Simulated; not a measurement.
Ti:

```
CELL_PARAMETERS angstrom
-1.64100 1.64100 1.64100
1.64100 -1.64100 1.64100
1.64100 1.64100 -1.64100
ATOMIC_POSITIONS crystal
Ti 0.00000 0.00000 0.00000
```

This isn't the form of Ti at room conditions, which is hcp.

Base run:

```yaml
Program: an electronic-structure code
Functional: BLYP
Potentials_or_basis: all-electron LAPW, scalar-relativistic
Cutoff: 227 eV
Density_cutoff: 908 eV
Basis_error_allowed: 0.001 eV/atom
k_mesh: 11 × 11 × 11
Occupations: fermi-dirac, width 0.05 eV
Spin: no spin polarisation
```

Its results: pressure -0.3 GPa.

Q: After a change of settings the same cell gave: pressure -10.9 GPa. Which change was it?
A. functional from BLYP to LDA
B. functional from BLYP to PBEsol
C. functional from BLYP to r2SCAN
D. functional from BLYP to PBEsol; potentials or basis from all-electron LAPW, scalar-relativistic to all-electron PAW datasets made for the crystal

A: A.

LDA binds more tightly than BLYP, so the same cell stands under less pressure.

Not every run made on this cell is shown here.

Timing: 8 timed runs behind this took 1.9 to 4.3 s of wall time each (median 3 s), on one thread of Arm Neoverse V1 or Intel Xeon 6975P-C (Granite Rapids). The hosts were shared, so the times are rough. The program was a development build.
